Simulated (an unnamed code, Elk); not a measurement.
# KCl: levels with and without spin–orbit coupling

```yaml
crystal:
  lattice:
    - [0.00000, 3.15610, 3.15610]
    - [3.15610, 0.00000, 3.15610]
    - [3.15610, 3.15610, 0.00000]
  atoms:
    - { symbol: K, position: [0.00000, 0.00000, 0.00000] }
    - { symbol: Cl, position: [0.50000, 0.50000, 0.50000] }
```

Atom numbers follow the list: K1, Cl2.

The conventional cell has a = 6.312 Å, b = 6.312 Å, c = 6.312 Å, α = 90.00°, β = 90.00°, γ = 90.00°. K (atom 1) has 6 Cl at 3.16 Å as nearest neighbours. Cl (atom 2) is surrounded by 6 K at 3.16 Å.

The cell is a measured one (Crystallography Open Database entry 9003114); the temperature and pressure of the measurement aren't taken into account, and nothing was relaxed.

Methods: DFT, PBE, all-electron APW+lo, Dirac cores, scalar-relativistic bands (Elk 11.2.3 with local patches); DFT, PBE, all-electron APW+lo, Dirac cores, scalar-relativistic bands with second-variational spin-orbit coupling (Elk 11.2.3 with local patches).

Sampling and basis: a Γ-centred 7×7×7 k mesh, Fermi–Dirac smearing of 0.0272 eV, R·Kmax = 8 on the mean sphere radius, lmax = 10, no spin polarisation; local orbitals for empty d or f shells were added to the species files; the unnamed code's LAPW agrees with Elk's plain run of this crystal within 0.15 eV in the gap (where the two part, Elk's levels and gaps are left out).

Levels between -6 and 4 eV, each run counted from its own valence-band top. Scalar levels are listed once for both spins; with the coupling every spinor state is counted. Levels near the edges of the range can cross them.

Problem. At Γ (0.000, 0.000, 0.000) the scalar-relativistic levels are 0.00 (×3). What are they with spin–orbit coupling?

Solution. -0.12 (×2), 0.00 (×4).

Problem. At X (0.500, 0.000, 0.500) the scalar-relativistic levels are -0.65, -0.22 (×2). What are they with spin–orbit coupling?

Solution. -0.69 (×2), -0.30 (×2), -0.22 (×2).

Problem. Without the coupling the gap is 5.18 eV, direct at Γ. And with it?

Solution. 5.14 eV, direct at Γ.

Wall time of the runs with 2 atoms in the input: unnamed code, 11 s on one thread of Intel Xeon Platinum 8488C (Sapphire Rapids). The hosts were shared with other jobs. The unnamed code was a development build.
